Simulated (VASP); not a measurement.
The system is NbRh.

```
Rh Nb
1.0
     2.84200    0.00000    0.00000
     0.00000    2.84200    0.00000
     0.00000    0.00000    3.80900
Rh Nb
1 1
Direct
  0.50000 0.50000 0.50000
  0.00000 0.00000 0.00000
```

- Program: VASP 6.6.1
- Task: relaxation of cell and atoms
- Functional: BLYP
- Potentials or basis: VASP PAW PBE potentials, release 64 (Rh_pv, Nb_sv)
- Cutoff: 600 eV
- k mesh: 9 × 9 × 7
- Occupations: fermi-dirac, width 0.05 eV
- Spin: no spin polarisation

At the start: pressure 17.5 GPa; volume 15.38 Å³/atom.

Where does the relaxation end?

Over 7 steps the energy falls by 62.3 meV/atom and the volume is 16.57 Å³/atom (+7.7 %); space group P4/mmm (No. 123, to 0.05 Å).

The path:
| step | energy change (eV) | largest force (eV/Å) | pressure (GPa) | volume (Å³) |
| --- | --- | --- | --- | --- |
| 1 | 0.0000 | 0.0000 | 17.47 | 30.77 |
| 2 | 0.3234 | 0.0000 | -21.55 | 38.85 |
| 3 | -0.1233 | 0.0000 | -0.99 | 33.30 |
| 4 | -0.1236 | 0.0000 | -0.08 | 33.16 |
| 5 | -0.1245 | 0.0000 | -0.06 | 33.14 |
| 6 | -0.1245 | 0.0000 | 0.00 | 33.13 |
| 7 | -0.1245 | 0.0000 | 0.02 | 33.13 |

Final structure:
```
Rh Nb
1.0
     2.89867    0.00000    0.00000
     0.00000    2.89867    0.00000
     0.00000    0.00000    3.94312
Rh Nb
1 1
Cartesian
  1.4493 1.4493 1.9716
  0.0000 0.0000 0.0000
```

Caveat: the PAW data sets were made with another functional, which shifts forces and pressure a little.

The BLYP cell relaxation behind this (2 atoms in its input) needed 1.7 min on one MPI rank of Intel Xeon 6975P-C (Granite Rapids). Launch command: `mpirun -np 1 vasp_std > vasp.out`. The host was shared with other jobs, which can slow a run.
